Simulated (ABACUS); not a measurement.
HgS:

```
CELL_PARAMETERS angstrom
-2.79076 0.00000 2.79076
0.00000 2.79076 2.79076
-2.79076 2.79076 0.00000
ATOMIC_POSITIONS crystal
Hg 0.00000 0.00000 0.00000
S 0.50000 0.50000 0.50000
```

Measurements of this composition are mostly on another form, of space group No. 152.

| Quantity | Value |
| --- | --- |
| Program | ABACUS 3.10.1 |
| Task | relaxation of cell and atoms |
| Functional | AM05 |
| Potentials or basis | SSSP 1.3 efficiency PBE |
| Cutoff | 748 eV |
| Density cutoff | 5987 eV |
| Basis | plane waves |
| k mesh | 6 × 6 × 6 |
| Occupations | fermi-dirac, width 0.05 eV |
| Spin | no spin polarisation |

At the start: pressure -4.4 GPa; volume 21.74 Å³/atom.

Problem. Where does the relaxation end?

Solution. Over 3 steps the energy falls by 21.0 meV/atom and the volume is 20.29 Å³/atom (-6.6 %); space group Fm-3m (No. 225, to 0.05 Å).

The path:
```
step  energy change (eV)  largest force (eV/Å)  pressure (GPa)  volume (Å³)
   1              0.0000                0.0000           -4.37        43.47
   2             -0.0374                0.0000            1.72        39.72
   3             -0.0421                0.0000            0.03        40.59
```

Final structure:
```
Hg S
1.0
    -2.72762    0.00000    2.72762
     0.00000    2.72762    2.72762
    -2.72762    2.72762    0.00000
Hg S
1 1
Cartesian
  0.0000 0.0000 0.0000
  -2.7276 2.7276 2.7276
```

Caveat: the potentials were made for another functional, which shifts forces and pressure.

Timing: the AM05 cell relaxation behind this (2 atoms in its input) needed 47 s of wall time on 4 MPI ranks of Intel Xeon Platinum 8488C (Sapphire Rapids). The command was `OMP_NUM_THREADS=1 mpirun -np 4 abacus > log`. The host was shared, so the time is rough.
